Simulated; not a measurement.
## VSi15C16: frames of a relaxation, V_Si, charge +0, atoms relaxed at the host's cell

Level of theory: PBE, collinear spin, scalar-relativistic; plane waves to 420 eV (PAW set soft_2), k-mesh 2×2×2 shifted by half a step.

Positions in Å and forces in eV/Å; free energies count from the last frame.

```
32
Lattice="-4.380 -4.380 4.380 4.380 -4.380 -4.380 4.380 4.380 4.380" Properties=species:S:1:pos:R:3:forces:R:3 pbc="T T T" step=1 dE=0.231eV
V     3.285   -3.285   -1.095    0.000    0.000    0.000
Si    5.475   -1.095   -1.095    0.014    0.014    0.117
Si    1.095   -3.285    1.095   -0.014   -0.117    0.014
Si    3.285   -1.095    1.095    0.117    0.014    0.014
Si    5.475    1.095    1.095   -0.014    0.117   -0.014
Si    3.285   -3.285    3.285    0.000    0.000    0.000
Si    1.095   -5.475   -1.095   -0.014   -0.014    0.117
Si    1.095    1.095    1.095    0.014   -0.117   -0.014
Si   -1.095   -3.285    3.285    0.000    0.000    0.000
Si    1.095   -1.095    3.285    0.014   -0.014   -0.117
Si    3.285    1.095    3.285    0.000    0.000    0.000
Si    1.095   -1.095   -1.095   -0.014    0.014   -0.117
Si   -1.095   -5.475    1.095   -0.117    0.014   -0.014
Si   -1.095   -1.095    5.475   -0.117   -0.014    0.014
Si    1.095    1.095    5.475    0.014    0.117    0.014
Si   -1.095   -1.095    1.095    0.117   -0.014   -0.014
C     2.190   -2.190    0.000   -0.964    0.964    0.964
C     4.380    0.000    0.000   -0.024    0.006   -0.024
C     0.000   -2.190    2.190   -0.024   -0.006    0.024
C     2.190    0.000    2.190    0.006    0.024    0.024
C     4.380    2.190    2.190   -0.006   -0.024    0.024
C     2.190   -2.190    4.380    0.024   -0.024   -0.006
C     0.000   -4.380    0.000   -0.006    0.024   -0.024
C     0.000   -6.570    2.190    0.964    0.964   -0.964
C    -2.190   -2.190    4.380    0.024   -0.006   -0.024
C     0.000    0.000    4.380    0.964   -0.964    0.964
C     2.190    2.190    4.380    0.006   -0.024   -0.024
C     0.000    0.000    0.000   -0.024    0.024   -0.006
C    -2.190   -4.380    2.190    0.024    0.006    0.024
C     2.190   -4.380    2.190    0.024    0.024    0.006
C     4.380   -2.190    2.190   -0.024   -0.024    0.006
C     2.190   -4.380   -2.190   -0.964   -0.964   -0.964
```

```
32
Lattice="-4.380 -4.380 4.380 4.380 -4.380 -4.380 4.380 4.380 4.380" Properties=species:S:1:pos:R:3:forces:R:3 pbc="T T T" step=2 dE=0.039eV
V     3.285   -3.285   -1.095    0.000    0.000    0.000
Si    5.481   -1.088   -1.089   -0.059   -0.059   -0.012
Si    1.088   -3.290    1.102    0.059    0.012   -0.059
Si    3.290   -1.088    1.102   -0.012   -0.059   -0.059
Si    5.468    1.100    1.088    0.059   -0.012    0.059
Si    3.285   -3.285    3.285    0.000    0.000    0.000
Si    1.088   -5.481   -1.089    0.059    0.059   -0.012
Si    1.102    1.089    1.088   -0.059    0.012    0.059
Si   -1.095   -3.285    3.285    0.000    0.000    0.000
Si    1.102   -1.102    3.279   -0.059    0.059    0.012
Si    3.285    1.095    3.285    0.000    0.000    0.000
Si    1.088   -1.088   -1.100    0.059   -0.059    0.012
Si   -1.100   -5.468    1.088    0.012   -0.059    0.059
Si   -1.100   -1.102    5.481    0.012    0.059   -0.059
Si    1.102    1.100    5.481   -0.059   -0.012   -0.059
Si   -1.089   -1.102    1.088   -0.012    0.059    0.059
C     2.166   -2.166    0.024   -0.394    0.394    0.394
C     4.378    0.002   -0.002   -0.019    0.016   -0.019
C    -0.002   -2.192    2.192   -0.019   -0.016    0.019
C     2.192    0.002    2.192    0.016    0.019    0.019
C     4.378    2.188    2.192   -0.016   -0.019    0.019
C     2.192   -2.192    4.378    0.019   -0.019   -0.016
C    -0.002   -4.378   -0.002   -0.016    0.019   -0.019
C     0.024   -6.546    2.166    0.394    0.394   -0.394
C    -2.188   -2.192    4.378    0.019   -0.016   -0.019
C     0.024   -0.024    4.403    0.394   -0.394    0.394
C     2.192    2.188    4.378    0.016   -0.019   -0.019
C    -0.002    0.002   -0.002   -0.019    0.019   -0.016
C    -2.188   -4.378    2.192    0.019    0.016    0.019
C     2.192   -4.378    2.192    0.019    0.019    0.016
C     4.378   -2.192    2.192   -0.019   -0.019    0.016
C     2.166   -4.403   -2.214   -0.394   -0.394   -0.394
```

```
32
Lattice="-4.380 -4.380 4.380 4.380 -4.380 -4.380 4.380 4.380 4.380" Properties=species:S:1:pos:R:3:forces:R:3 pbc="T T T" step=4 dE=0.000eV
V     3.285   -3.285   -1.095    0.000    0.000    0.000
Si    5.482   -1.087   -1.091   -0.002   -0.002    0.000
Si    1.087   -3.288    1.103    0.002    0.000   -0.002
Si    3.288   -1.087    1.103    0.000   -0.002   -0.002
Si    5.467    1.099    1.087    0.002    0.000    0.002
Si    3.285   -3.285    3.285    0.000    0.000    0.000
Si    1.087   -5.482   -1.091    0.002    0.002    0.000
Si    1.103    1.091    1.087   -0.002    0.000    0.002
Si   -1.095   -3.285    3.285    0.000    0.000    0.000
Si    1.103   -1.103    3.281   -0.002    0.002    0.000
Si    3.285    1.095    3.285    0.000    0.000    0.000
Si    1.087   -1.087   -1.099    0.002   -0.002    0.000
Si   -1.099   -5.467    1.087    0.000   -0.002    0.002
Si   -1.099   -1.103    5.482    0.000    0.002   -0.002
Si    1.103    1.099    5.482   -0.002    0.000   -0.002
Si   -1.091   -1.103    1.087    0.000    0.002    0.002
C     2.149   -2.149    0.041   -0.003    0.003    0.003
C     4.374    0.001   -0.005    0.020    0.021    0.020
C    -0.005   -2.191    2.195    0.020   -0.021   -0.020
C     2.191    0.005    2.195    0.021   -0.020   -0.020
C     4.379    2.185    2.195   -0.021    0.020   -0.020
C     2.195   -2.195    4.379   -0.020    0.020   -0.021
C    -0.001   -4.374   -0.005   -0.021   -0.020    0.020
C     0.041   -6.529    2.149    0.003    0.003   -0.003
C    -2.185   -2.191    4.374   -0.020   -0.021    0.020
C     0.041   -0.041    4.420    0.003   -0.003    0.003
C     2.191    2.185    4.374    0.021    0.020    0.020
C    -0.005    0.005   -0.001    0.020   -0.020   -0.021
C    -2.185   -4.379    2.195   -0.020    0.021   -0.020
C     2.195   -4.374    2.191   -0.020   -0.020    0.021
C     4.374   -2.195    2.191    0.020    0.020    0.021
C     2.149   -4.420   -2.231   -0.003   -0.003   -0.003
```

Caveats: a carrier lies in a band of the host or at its edge, so the energy may hold band filling.

Time and hardware: 5 timed runs behind this needed 0.81 to 15 s of wall time each (median 1.3 s), on 8 threads of Arm Neoverse V2. Among them: PBE single point (32 atoms), 0.94 s; PBE cell relaxation (2 atoms), 1.3 s; PBE phonon run, 2.7 s; PBE relaxation (32 atoms), 15 s. Launch command: `dft run input.yaml --threads 8 --pin off --max-ram 16384MiB --backend cpu --events-out ev --progress --plain --runs-dir out`. The times give a sense of scale, and aren't a controlled comparison. The machines were shared with other jobs. The program was a development build.
